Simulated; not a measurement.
Free-standing chains of the atoms of VN, named by their start (strip: triangular double chain, ladder: square double chain); atoms and period are relaxed, and energies count from relaxed bulk VN (Fm-3m, 8.72 Å³/atom, gap on the mesh 0.00 eV).

Theory: DFT PBE, scalar-relativistic, plane waves, PAW.

Cutoff 420 eV, Gaussian smearing of 0.05 eV, energies at zero smearing, symmetry of each start kept, collinear spin where a moment is listed.

```
          start atoms k mesh excess energy (eV per host atom) period (Å) gap on the mesh (eV) highest filled level or Fermi level under vacuum (eV) size of the moment (μB per cell)
   linear chain      2  1×1×17                             2.335       3.630                     0                                                   4.02                              2.00
dimerised chain      2  1×1×17                             2.335       3.630                     0                                                   4.02                              2.00
   zigzag chain      2  1×1×19                             2.002       3.145                  0.07                                                      -                              2.00
   ladder chain      4  1×1×17                             1.207       3.782                     0                                                      -                              3.40
   strip chain*      2  1×1×32                             2.004       3.141                  0.04                                                      -                              2.00
```

* ends far from its start.

An odd mesh misses points on the zone edge, so a gap read on it can be too wide. Moments started parallel, and an antiferromagnetic order may lie lower.

Gaps under about 0.2 eV rest on few k points and may close between them. Each run keeps its start's symmetry and one magnetic start, so lower states can exist. Rows stand on unlike meshes and boxes, so starts that end alike can differ by a few hundredths of an eV per atom.

Cost: 5 runs of about 8.6 core-minutes in all, on Intel Xeon Platinum 8488C (Sapphire Rapids) (shared hosts).